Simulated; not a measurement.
# How the neighbours of one defect relax from host to host: Cl in place of S

Each run holds one such defect in a supercell of its host and relaxes the ions at the host's lattice; DFT with the program (plane waves and PAW, scalar-relativistic, PBE). A charged cell has a uniform background.

| host | source of the cell | atoms in the cell | neighbours in the host (Å) | after relaxing (Å) | change (%) | gap on the mesh (eV) |
| --- | --- | --- | --- | --- | --- | --- |
| ZnS (P6_3mc, wurtzite) | COD | 48 | 4 Zn at 2.31–2.40 | 2.51–2.54 | +7.9 | none |
| ZnS (F-43m, zinc blende, cell charge +1) | COD | 54 | 4 Zn at 2.34 | 2.57 | +9.7 | 2.1 |
| Li2S (Fm-3m, antifluorite, cell charge +1) | MP | 24 | 8 Li at 2.46 | 2.61 | +6.1 | 3.1 |
| CdS (P6_3mc, wurtzite, cell charge +1) | COD | 48 | 4 Cd at 2.54 | ? | ? | ? |
| MgS (Fm-3m, rock salt, cell charge +1) | MP | 54 | 6 Mg at 2.60 | 2.74 | +5.3 | 2.8 |

**Question.** Estimate the withheld values for CdS (P6_3mc, wurtzite, cell charge +1).

**Answer.** after relaxing (Å): 2.75–2.77; change (%): +8.7; gap on the mesh (eV): 1.2. The neighbours move outwards in every host. The change is +9.7 % in ZnS (F-43m, zinc blende, cell charge +1) at one end and +5.3 % in MgS (Fm-3m, rock salt, cell charge +1) at the other. The cells differ in charge, which moves the neighbours as the host does. The rank correlation of the change with the host's own bond length is -0.62; the charge of the cells differs too.

A straight line through the other 4 rows, relaxed distance = 0.834 + 0.729 × host's bond length (rms miss 0.02 Å), gives 2.68 Å for host's bond length = 2.54, inside the range of the rows; the run gives 2.76 Å, 0.07 Å above it.

The perfect cells hold 24 to 54 atoms, so the defects feel their images. No gap above 0.1 eV remains in the cell of ZnS (P6_3mc, wurtzite), so the state there may be spread over the cell or only partly filled; the count of electrons, a small gap of the host in PBE or the small cell can cause that. The atoms started on their sites, so minima off the site may be missed. Runs in which the defect rebuilt its surroundings (a neighbour moved by more than 0.75 Å, or the shell split) are left out, so the table shows the tamer cases.

Time and hardware: 5 timed runs behind this (inputs of 24 to 54 atoms) took 25 s to 14 min of wall time each (median 3.5 min), on 1 to 4 threads of various AMD EPYC and Arm Neoverse processors. Launch command of the longest: `dft run input.yaml --threads 4 --pin off --max-ram 10240MiB --backend cpu --events-out ev --progress --plain --runs-dir out`. The machines were shared, and the program was a development build.
